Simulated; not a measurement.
Level of theory: DFT PBE, scalar-relativistic, plane waves, PAW.

Settings: cutoff 420 eV, Γ-centred mesh 6×6×6 on the computed 14-atom cell, Gaussian smearing of 0.02 eV; no spin polarisation.

Structure with the computed forces (eV/Å) in the last three columns:

```xyz
14
Lattice="-4.2199 4.3247 5.9943 4.2199 -4.3247 5.9943 4.2199 4.3247 -5.9943" Properties=species:S:1:pos:R:3:forces:R:3 pbc="T T T" pressure_GPa=-10.45
Ca    2.1100    2.1624   -2.9971    0.0000    0.0000    0.0000
Ca    2.1100   -2.1624    2.9971    0.0000    0.0000    0.0000
Sc    4.2199    2.1624    1.6302    0.0000    0.0000    0.2270
Sc    0.0000    2.1624    4.3641    0.0000    0.0000   -0.2270
Sc    0.0000    0.0000    0.0000    0.0000    0.0000    0.0000
Sc    0.0000    4.3247    0.0000    0.0000    0.0000    0.0000
S     2.2519   -2.1624    6.0064    0.2320    0.0000    0.2850
S     1.9680    2.1624    0.0121   -0.2320    0.0000    0.2850
S     4.2199   -0.0561    3.1406    0.0000    0.5950    0.2120
S     0.0000    0.0561    9.1349    0.0000   -0.5950    0.2120
S     1.9680    6.4871   -0.0121   -0.2320    0.0000   -0.2850
S     2.2519    2.1624    5.9822    0.2320    0.0000   -0.2850
S     0.0000    4.3808    2.8536    0.0000   -0.5950   -0.2120
S     4.2199    4.2686   -3.1406    0.0000    0.5950   -0.2120
```

Stress tensor (GPa, compression positive):

```
 -9.33   0.00   0.00
  0.00 -11.47   0.00
  0.00   0.00 -10.56
```

Run time: the PBE single point behind this (14 atoms in its input) needed 46 s (wall time) on 2 threads (processor not recorded). The program was a development build.
